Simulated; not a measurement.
CaIrO3:

```
CELL_PARAMETERS angstrom
1.57330 -4.93450 0.00000
1.57330 4.93450 0.00000
0.00000 0.00000 7.30190
ATOMIC_POSITIONS crystal
Ir 0.00000 0.00000 0.00000
Ir 0.00000 0.00000 0.50000
Ca 0.75020 0.24980 0.25000
Ca 0.24980 0.75020 0.75000
O 0.62760 0.37240 0.55050
O 0.37240 0.62760 0.05050
O 0.37240 0.62760 0.44950
O 0.62760 0.37240 0.94950
O 0.07560 0.92440 0.25000
O 0.92440 0.07560 0.75000
```

Program: an electronic-structure code. Alike in all runs: potentials or basis built-in PAW; no spin polarisation; cell as given; smearing fermi-dirac 0.05 eV.

Order these runs on this cell by their pressure, lowest first.
A. level LDA; k mesh 9 × 9 × 4; cutoff (eV) 420
B. level PBE; k mesh 7 × 7 × 3; cutoff (eV) 420; points for each segment of the path 10
C. level PBEsol; k mesh 7 × 7 × 3; cutoff (eV) 420; points for each segment of the path 10
D. level r2SCAN; k mesh 9 × 9 × 4; cutoff (eV) 500

A (-10.0 GPa), C (-4.0 GPa), D (-1.6 GPa), B (3.8 GPa).

Caveats: the PAW data sets come from PBE, with cores solved anew for the run's functional, which leaves a small shift of forces and pressure (some runs).

Cost: 4 timed runs behind this (inputs of 10 atoms) took 11 to 56 s of wall time each, on 4 threads of Arm Neoverse V1 or Arm Neoverse V2. For example: PBE band structure, 11 s; PBEsol band structure, 12 s. This isn't a like-for-like benchmark. The hosts were shared with other jobs. The program was a development build.
